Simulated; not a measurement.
Computed with an electronic-structure code, DFT PBE, scalar-relativistic, plane waves, PAW. Settings: cutoff 420 eV, Γ-centred meshes spaced at most about 0.3 Å⁻¹, and about 0.25 Å⁻¹ or finer for metals (2π included), Gaussian smearing. No spin polarisation.

Each guess is relaxed in cell and atoms at zero pressure, on a coarse mesh first where it starts far from rest and then on a converged one. The steps can't lower the symmetry of the start, but it can rise. Energies are static (0 K, no zero-point motion).

Two unrelaxed guesses for SnTe:

A.

```yaml
crystal:
  lattice:
    - [4.83039, 0.00000, 0.00000]
    - [0.00000, 4.83039, 0.00000]
    - [0.00000, 0.00000, 6.83121]
  atoms:
    - { symbol: Sn, position: [0.50000, 0.50000, 0.25000] }
    - { symbol: Sn, position: [0.50000, 0.50000, 0.75000] }
    - { symbol: Te, position: [0.00000, 0.50000, 0.00000] }
    - { symbol: Te, position: [0.50000, 0.00000, 0.50000] }
```

B.

```yaml
crystal:
  lattice:
    - [3.91556, 0.00000, 0.00000]
    - [-1.95778, 3.39098, 0.00000]
    - [0.00000, 0.00000, 3.81904]
  atoms:
    - { symbol: Sn, position: [0.66667, 0.33333, 0.50000] }
    - { symbol: Te, position: [0.00000, 0.00000, 0.00000] }
```

Question: Which guess leads to the lower structure, and by how much?

Answer: B ends lower, by 132 meV/atom. A: P4_2/mmc at 39.8 Å³/atom → P4_2/mmc (anti-cooperite type) at 43.4 Å³/atom; B: P-6m2 at 25.4 Å³/atom → P-6m2 (tungsten carbide type) at 32.9 Å³/atom. Counting Te atoms around Sn (those within 1.25 times the shortest such distance or 1.15 times the sum of covalent radii), the end of A has Sn 4 and the end of B has Sn 6. End of A. Conventional cell: a = 4.742 Å, c = 7.720 Å. Sn is surrounded by 4 Te at 3.06 Å; around Te lie 4 Sn at 3.06 Å. End of B. Conventional cell: a = 4.275 Å, c = 4.163 Å. Sn is surrounded by 6 Te at 3.23 Å; around Te lie 6 Sn at 3.23 Å.

Ends held by symmetry can be saddle points. Neither end is the lowest form computed: that has the rock salt type, space group Fm-3m (No. 225), is reached from a cell as deposited in COD and lies 130 meV/atom below the better end. Spin–orbit coupling, which can matter for Te, is left out. Some candidate types were left out of the draw beforehand, so a known form may be missing.
